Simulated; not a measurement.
# VPbO₃

```xyz
5
Lattice="3.8001 0.0000 0.0000 0.0000 3.8001 0.0000 0.0000 0.0000 4.6703" Properties=species:S:1:pos:R:3 pbc="T T T"
V     0.0000    0.0000    0.0000
Pb    1.9000    1.9000    2.6658
O     1.9000    0.0000    4.1127
O     0.0000    1.9000    4.1127
O     0.0000    0.0000    1.6720
```

Atoms are numbered in the order listed.

The cell is a measured one (Crystallography Open Database entry 4000425); the temperature and pressure of the measurement aren't taken into account, and nothing was relaxed.

Semilocal functionals without U often leave such compounds metallic or with too small a gap, and the real magnetic order may differ.

The magnetic state is the one reached from the start moments; no search over orders was made, so it needn't be the ground state.

Spin–orbit coupling is left out, though it moves levels of the heavy atoms by tenths of an eV or more.

Methods: DFT, PBE, all-electron LAPW, scalar-relativistic; DFT, PBE, PAW with the program's default frozen-core files, scalar-relativistic; DFT, PBE, all-electron PAW with datasets made for the crystal, scalar-relativistic.

For LAPW: a Γ-centred 9×9×8 k mesh, Fermi–Dirac smearing of 0.05 eV, basis error target 1 meV/atom, spin-polarised from start moments V1 1.5 μB. PAW takes a cutoff of 420 eV at this cell. The crystal-made all-electron datasets (AE datasets) take a cutoff of 600 eV at this cell. The runs share mesh, smearing and spin set-up. Values come from LAPW unless marked.

* Pressure at this cell: 3.76 GPa
* Löwdin charges (with 0.14 e of the cell spilling out of the atomic basis, so their sizes and signs hang on that basis): V1 1.32, Pb2 0.86, O3 -0.74, O5 -0.56 e
* Density of states at the Fermi level (0.2 eV bin): 0.29 states/eV per cell
* Moments in the spheres: V1 0.81, Pb2 0.00, O3 0.01, O5 -0.06 μB
* Largest force: 0.803 eV/Å on V1
* Contact hyperfine fields (crystal-made datasets): V1 -7.4, Pb2 -33.9, O3 0.0, O5 -0.3 T, core polarisation included, positive along the moment of the spin-up electrons
* Moment of the cell: 1.00 μB
* Bader charges (from the PAW run): V1 +2.02, Pb2 +1.36, O3 -1.18, O5 -1.00 e
* Volume per atom: 91.0 bohr³

Q: Give the computed value. Stress xx, yy, zz (compression positive).

A: 4.07, 4.07, 3.14 GPa.

Q: Give the computed value. Band gap.

A: None at this level of theory (metallic, semimetallic, or a small gap that the functional closes).

Time and hardware: 3 timed runs behind this (inputs of 5 atoms) took 42 s to 9 min of wall time each, on 2 threads (processor not recorded). The program was a development build.
